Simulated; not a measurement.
Here is a calculation.

Contents of input.yaml:

```yaml
crystal:
  lattice:
    - [1.889, -5.1825, 0.0]
    - [1.889, 5.1825, 0.0]
    - [0.0, 0.0, 4.221]
  atoms:
    - { symbol: Gd, position: [0.14, 0.86, 0.75], spin: 7.0 }
    - { symbol: Gd, position: [0.86, 0.14, 0.25], spin: 7.0 }
    - { symbol: Ni, position: [0.428, 0.572, 0.75], spin: 1.0 }
    - { symbol: Ni, position: [0.572, 0.428, 0.25], spin: 1.0 }
hamiltonian:
  xc: pbe
  pseudopotentials: { kind: paw }
magnetization:
  spin_polarized: true
kpoints:
  mp_grid: { grid: [8, 8, 6] }
scf:
  occupations: { method: gaussian, width: 0.011 }
output:
  forces: true
  stress: true
  eigenvalues: true
```

Potentials or basis: built-in PAW.

Command:

```bash
$ dft run input.yaml --threads 2 --pin off --max-ram 5632MiB --backend cpu --events-out ev --progress --plain --runs-dir out
```

Q: Predict the pressure.

A: -0.2 GPa.

Q: Estimate the net moment.

A: 14.49 μB per cell.

Q: What does it give for the absolute moment?

A: 14.65 μB per cell.

Q: What does it give for the site moments?

A: Gd +7.00; Ni -0.03 μB.

Forces on the atoms (eV/Å):
```
Gd   0.000  0.122  0.000
Gd   0.000 -0.122  0.000
Ni   0.000 -0.024  0.000
Ni   0.000  0.024  0.000
```

Caveat: spin-orbit coupling is left out, which moves the levels of the heavy elements; without U or exact exchange the f levels are misplaced, which can close gaps and shift moments and volumes. The state reached can hang on the start; a lower one may exist.

Timing: the PBE single point behind this (4 atoms in its input) took 11 s of wall time on 2 threads of AMD EPYC 9R45 (Zen 5), with a peak memory of 0.87 GiB. The host was shared, and the program was a development build.
